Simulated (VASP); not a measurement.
# Mg₂Ge: molecular dynamics at constant energy

Mg₂Ge, Fm-3m (no. 225), 12 atoms in the cell. PBE, molecular dynamics; PAW potentials Ge, Mg (PBE set).

Ensemble: NVE; Starting temperature (K): 600.

## Input

INCAR:
```
SYSTEM = Mg2Ge
GGA = PE ; PREC = Normal
ENCUT = 200 ; EDIFF = 1E-6
NELMIN = 4 ; NELM = 60
ALGO = Fast ; LREAL = Auto
LASPH = .True. ; ISMEAR = -1
SIGMA = 0.05 ; ISYM = 0
LWAVE = .False. ; LCHARG = .False.
IBRION = 0 ; NSW = 60
POTIM = 2.0 ; TEBEG = 600
ISIF = 2 ; RANDOM_SEED = 726791 0 0
MDALGO = 2 ; SMASS = -3
KPAR = 2
```

KPOINTS:
```
k-points
0
Monkhorst-Pack
  2 2 2
```

POSCAR:
```
Mg2Ge
1.0
    6.3780000000      0.0000000000      0.0000000000
    0.0000000000      6.3780000000      0.0000000000
    0.0000000000      0.0000000000      6.3780000000
Ge Mg
4 8
Direct
    0.0000000000      0.0000000000      0.0000000000
    0.0000000000      0.5000000000      0.5000000000
    0.5000000000      0.0000000000      0.5000000000
    0.5000000000      0.5000000000      0.0000000000
    0.2500000000      0.2500000000      0.7500000000
    0.2500000000      0.7500000000      0.7500000000
    0.2500000000      0.7500000000      0.2500000000
    0.2500000000      0.2500000000      0.2500000000
    0.7500000000      0.2500000000      0.2500000000
    0.7500000000      0.7500000000      0.2500000000
    0.7500000000      0.7500000000      0.7500000000
    0.7500000000      0.2500000000      0.7500000000
```

Commands:
```
cat potpaw_PBE.64/Ge/POTCAR potpaw_PBE.64/Mg/POTCAR > POTCAR
mpirun -np 2 vasp_std > vasp.out
```

## Result

- Rise of the mean potential energy above the start (meV/atom): 37.0
- Mean temperature (K): 288
- Standard error of the mean temperature (K): 47.9
- Electronic steps per ionic step after the first: 4.1

Course of the run:

| Time (fs) | Temperature (K) | Potential energy less the first (meV/atom) |
|---|---|---|
| 2 | 600 | 0.0 |
| 12 | 505 | 11.3 |
| 20 | 346 | 30.1 |
| 30 | 190 | 48.7 |
| 38 | 156 | 52.7 |
| 48 | 194 | 48.2 |
| 56 | 231 | 43.7 |
| 66 | 257 | 40.7 |
| 74 | 266 | 39.6 |
| 84 | 271 | 39.1 |
| 92 | 267 | 39.5 |
| 102 | 263 | 40.0 |
| 110 | 279 | 38.1 |
| 120 | 334 | 31.6 |

The mean temperature lies below the starting 600 K, since the atoms start on their sites and part of their kinetic energy turns into potential energy.

REPORT:
```
MDALGO =   2
               SCALING =       0
                 CNEXP =     9.000   14.000
           RANDOM_SEED =            726791                0                0

   original number of atomic DOF:         33
   number of independent constraints:      0
   number of active DOF:                  33

========================================
         MD step No.       1
========================================

  Atomic velocities initialized by STEP_tb

  >Energies
                    E_tot             E_pot             E_kin               EPS                ES
   e_b>   -0.31750328E+02   -0.32603449E+02    0.85312114E+00    0.00000000E+00    0.00000000E+00

  >Temperature
               T_sim     T_inst
   tmprt>    600.000    600.000

  >Thermostat:
           s(n+1) sdot(n+1)      s(n)   sdot(n)        Qs
   s_b>   0.00000   0.00000   0.00000   0.00000  -3.00000

           RANDOM_SEED =            726791               72                0

[... steps left out ...]

========================================
         MD step No.      60
========================================

  >Energies
                    E_tot             E_pot             E_kin               EPS                ES
   e_b>   -0.31749503E+02   -0.32224430E+02    0.47492727E+00    0.00000000E+00    0.00000000E+00

  >Temperature
               T_sim     T_inst
   tmprt>    600.000    334.016

  >Thermostat:
           s(n+1) sdot(n+1)      s(n)   sdot(n)        Qs
   s_b>   0.00000   0.00000   0.00000   0.00000  -3.00000

           RANDOM_SEED =            726791               72                0
```

OSZICAR:
```
N       E                     dE             d eps       ncg     rms          rms(c)
DAV:   1     0.332592039692E+02    0.33259E+02   -0.57710E+03   184   0.493E+02
DAV:   2    -0.309716063405E+02   -0.64231E+02   -0.58918E+02   234   0.927E+01
DAV:   3    -0.347176473105E+02   -0.37460E+01   -0.37170E+01   240   0.238E+01
DAV:   4    -0.347649595356E+02   -0.47312E-01   -0.47308E-01   219   0.288E+00
DAV:   5    -0.347658495382E+02   -0.89000E-03   -0.88823E-03   240   0.357E-01    0.661E+00
RMM:   6    -0.329009359150E+02    0.18649E+01   -0.29983E+00   184   0.522E+00    0.358E+00
RMM:   7    -0.326053416059E+02    0.29559E+00   -0.30005E+00   184   0.527E+00    0.125E+00
RMM:   8    -0.326409969988E+02   -0.35655E-01   -0.52791E-01   184   0.251E+00    0.678E-01
RMM:   9    -0.326011384136E+02    0.39859E-01   -0.11141E-01   184   0.113E+00    0.113E-01
RMM:  10    -0.326065903363E+02   -0.54519E-02   -0.51219E-02   184   0.697E-01    0.229E-01
RMM:  11    -0.326039290882E+02    0.26612E-02   -0.68845E-03   184   0.308E-01    0.105E-01
RMM:  12    -0.326034858073E+02    0.44328E-03   -0.18442E-03   184   0.143E-01    0.380E-02
[... left out ...]
     58 T=   308. E= -.31749409E+02 F= -.32187610E+02 E0= -.32187604E+02  EK= 0.43820E+00 SP= 0.00E+00 SK= 0.00E+00
     59 T=   321. E= -.31749456E+02 F= -.32205394E+02 E0= -.32205387E+02  EK= 0.45594E+00 SP= 0.00E+00 SK= 0.00E+00
[... last step whole ...]
       N       E                     dE             d eps       ncg     rms          rms(c)
DAV:   1    -0.322244232264E+02   -0.19030E-01   -0.13333E-04   344   0.382E-01    0.110E-03
RMM:   2    -0.322244290891E+02   -0.58627E-05   -0.56451E-05   184   0.272E-02    0.565E-04
RMM:   3    -0.322244297655E+02   -0.67642E-06   -0.63949E-06   144   0.953E-03    0.462E-04
RMM:   4    -0.322244298799E+02   -0.11438E-06   -0.10346E-06   108   0.372E-03
     60 T=   334. E= -.31749503E+02 F= -.32224430E+02 E0= -.32224423E+02  EK= 0.47493E+00 SP= 0.00E+00 SK= 0.00E+00
```

Limits: 120 fs of 12 atoms are too short for converged averages.

VASP 6.6.1 took 207 s on 2 cores (AMD EPYC 7R13 (Zen 3)), a shared host.
